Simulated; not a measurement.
Input file:

```yaml
crystal:
  lattice:
    - [3.9240527005, 0.0, 0.0]
    - [0.0, 3.9240527005, 0.0]
    - [0.0, 0.0, 3.9240527005]
  atoms:
    - { symbol: "Y", position: [0.0, 0.0, 0.0] }
    - { symbol: Pd, position: [0.0, 0.5, 0.5] }
    - { symbol: Pd, position: [0.5, 0.0, 0.5] }
    - { symbol: Pd, position: [0.5, 0.5, 0.0] }
basis:
  ecutwfc: 500
kpoints:
  mp_grid: { grid: [10, 10, 10] }
hamiltonian:
  xc: r2scan
scf:
  occupations: { method: gaussian, width: 0.1 }
output:
  forces: true
  stress: true
  eigenvalues: true
```

Command:
```bash
dft run input.yaml --threads 1 --pin off --max-ram 2560MiB --backend cpu --events-out ev --progress --plain --runs-dir out
```

Method: DFT r2SCAN, scalar-relativistic, plane waves, PAW.

Abridged output:

```
Pseudopotentials: kind: paw
Pseudopotential: Y, paw, valence charge 11, recommended cutoff 500 eV (meta_gga)
Pseudopotential: Pd, paw, valence charge 18, recommended cutoff 500 eV (meta_gga)
Functional definition: r2SCAN
Crystal: 4 atoms, lattice volume = 60.423 Å³
Basis set: ecut = 500 eV, 1551 PW (Γ), exchange–correlation on 120×120×120 points (64 copies of the dense FFT grid, shifted against one another)
Bands: 39, of which v1, the nominal top of the filled ones, is band 33 counted from 1 (32 counted from 0)
Symmetry: 48 space group operations
Space group: Pm-3m (ITA 221), of the structure as read, at distance tolerance 3.9e-5 Å
k-points: 56 of 1000
Initial density: superposition of atomic densities (neutral atoms: chi_scale 0, normalization atom), corrected by the library's trained network
Initial wavefunctions: pseudopotential atomic-orbital guess
Functional: x = r2scan, c = r2scan; τ floored in thin density (d = 2e-4 eV/Å³)
SCF iter   1: F=—  HF=-24819.957748 eV  |F-HF|=—  |Δ(HF+E_count)|=         —  Δρ=2.06e-2  dr2=2.94e-1  dr2_τ=5.62e-2  ethr=1.77e-3  ⟨swp⟩=5.3  Hψ=7937  notcnv=0
SCF iter   2: F=—  HF=-24819.998080 eV  |F-HF|=—  |Δ(HF+E_count)|=   4.03e-2  Δρ=8.73e-3  dr2=3.95e-2  dr2_τ=4.62e-3  ethr=4.52e-4  ⟨swp⟩=2.6  Hψ=3725  notcnv=0  defer=82
SCF iter   3: F=—  HF=-24819.993980 eV  |F-HF|=—  |Δ(HF+E_count)|=   4.10e-3  Δρ=3.28e-3  dr2=7.80e-3  dr2_τ=3.13e-4  ethr=6.07e-5  ⟨swp⟩=1.4  Hψ=2163  notcnv=0  defer=82
SCF iter   4: F=—  HF=-24819.992957 eV  |F-HF|=—  |Δ(HF+E_count)|=   1.02e-3  Δρ=9.99e-4  dr2=4.11e-4  dr2_τ=4.90e-5  ethr=1.20e-5  ⟨swp⟩=2.1  Hψ=2829  notcnv=0  defer=82
SCF iter   5: F=—  HF=-24819.993003 eV  |F-HF|=—  |Δ(HF+E_count)|=   4.56e-5  Δρ=2.68e-4  dr2=9.02e-5  dr2_τ=2.77e-6  ethr=6.32e-7  ⟨swp⟩=2.0  Hψ=3017  notcnv=0  defer=82
SCF iter   6: F=—  HF=-24819.993009 eV  |F-HF|=—  |Δ(HF+E_count)|=   6.01e-6  Δρ=5.06e-5  dr2=9.39e-7  dr2_τ=2.97e-7  ethr=1.39e-7  ⟨swp⟩=2.0  Hψ=3020  notcnv=0  defer=82
SCF iter   7: F=—  HF=-24819.993009 eV  |F-HF|=—  |Δ(HF+E_count)|=   7.86e-7  Δρ=1.98e-5  dr2=2.52e-7  dr2_τ=9.09e-9  ethr=1.54e-10  ⟨swp⟩=9.2  Hψ=8763  notcnv=0
SCF iter   8: F=-24819.993009 eV  HF=-24819.993009 eV  |F-HF|=1.48e-9  |Δ(HF+E_count)|=   3.98e-8  Δρ=1.85e-6  dr2=1.33e-9  dr2_τ=6.66e-11  ethr=1.54e-10  ⟨swp⟩=4.0  Hψ=6872  notcnv=0
SCF 1 converged in 8 iterations: F = -24819.993009 eV  dr2 = 1.33e-9
SCF converged after 8 iterations
Free energy (F): -24819.993009 eV
Harris-Foulkes:  -24819.993009 eV  (|F-HF|=1.48e-9)
Internal energy: -24819.986313 eV  (E = F + TS)
E sigma→0 (E₀):  -24819.989661 eV
Entropy (-TS):   -0.006696 eV (-1.674 meV/atom)
Fermi energy:    20.110928 eV
--- Per-component energies (eV) ---
  E_band       = -461.708711
  E_kinetic    = 1873.556243
  E_local      = -6005.468752  (includes V_loc(G=0)·N_el)
  E_nonlocal   = 701.647780
  E_hartree    = 2467.635169
  E_xc         = -657.755241
  E_vxc        = -933.717889  (∫ρ·V_xc dr)
  E_paw        = -14160.594071  (= ΣΔE_a)
  E_vpaw       = -1097.851365  (= ΣTr[D̂ρ^β])
  E_aug_tail   = 0.000322  (compensation charges beyond the density's cutoff)
  E_vtau       = 64.852219  (kinetic-family band-sum trace: ∫τ·v_τ [+ j·A + Jᵃ·Aᵃ] dr)
  E_ewald      = -9037.497551
  E_core_change = -1.510213  (= ΣΔE_core)
  E_smearing   = -0.006696  (= −TS)
--- Forces (eV/Å), atoms counted from 1 ---
  atom   1  Y      0.00000000     0.00000000     0.00000000
  atom   2  Pd     0.00000000     0.00000000     0.00000000
  atom   3  Pd     0.00000000     0.00000000     0.00000000
  atom   4  Pd     0.00000000     0.00000000     0.00000000
--- Stress (GPa, compression-positive) ---
       23.938172       0.000000       0.000000
        0.000000      23.938172       0.000000
        0.000000       0.000000      23.938172
  P = ⅓ Tr σ = 23.9382 GPa (239.382 kbar)
--- Band table (eV; the first three rows and the last of 56) ---
  k-point 0: bands = ["-66.5072", "-66.4530", "-66.4530", "-31.5572", "-31.5572", "-31.5572", "-31.4418", "-31.4418", "-31.4418", "-31.2154", "-31.2154", "-31.2154", "-22.9337", "-2.3865", "-2.3865", "-2.3865", "13.1297", "14.2531", "14.2531", "14.6650", "14.7720", "14.7720", "14.7720", "17.2922", "17.2922", "17.2922", "18.8587", "18.8587", "19.5261", "20.0913", "20.0913", "20.0913", "24.2600", "24.2600", "24.2600", "24.4181", "24.4181", "26.9669", "26.9669"]
  k-point 1: bands = ["-66.5060", "-66.4542", "-66.4530", "-31.5536", "-31.5536", "-31.5525", "-31.4429", "-31.4429", "-31.4421", "-31.2213", "-31.2178", "-31.2178", "-22.9315", "-2.4103", "-2.3897", "-2.3897", "13.2726", "14.3434", "14.3494", "14.7410", "14.8191", "14.8573", "14.8573", "17.2258", "17.3387", "17.3387", "18.7834", "18.8661", "19.4438", "19.8349", "19.8349", "20.0916", "23.1901", "24.1881", "24.1881", "24.3237", "25.0610", "26.9297", "27.0967"]
  k-point 2: bands = ["-66.5027", "-66.4576", "-66.4530", "-31.5435", "-31.5435", "-31.5393", "-31.4463", "-31.4463", "-31.4429", "-31.2376", "-31.2245", "-31.2245", "-22.9256", "-2.4719", "-2.3981", "-2.3981", "13.6804", "14.5906", "14.6252", "14.9562", "14.9562", "15.1090", "15.1090", "17.0385", "17.4633", "17.4633", "18.5740", "18.8709", "19.2138", "19.2141", "19.2141", "20.0923", "21.7951", "23.8376", "23.8376", "24.0733", "25.3402", "26.8378", "27.6557"]
  k-point 55: bands = ["-66.4709", "-66.4709", "-66.4709", "-31.5893", "-31.5893", "-31.5893", "-31.5212", "-31.3449", "-31.3449", "-31.3449", "-31.1722", "-31.1722", "-22.9111", "-2.5029", "-2.5029", "-2.5029", "14.5675", "14.5675", "14.5675", "15.0259", "16.6210", "16.6210", "16.6210", "17.4317", "17.4317", "17.4317", "17.6792", "17.6792", "19.6859", "19.6859", "19.6859", "20.8511", "22.3710", "22.3710", "22.3710", "23.3947", "23.3947", "23.3947", "26.5182"]
```

The calculation finished and met its thresholds.

It took 12 s on 1 thread of Oxide Virtual Turin-like Processor (Zen 5), on a shared host, peak memory 0.56 GiB.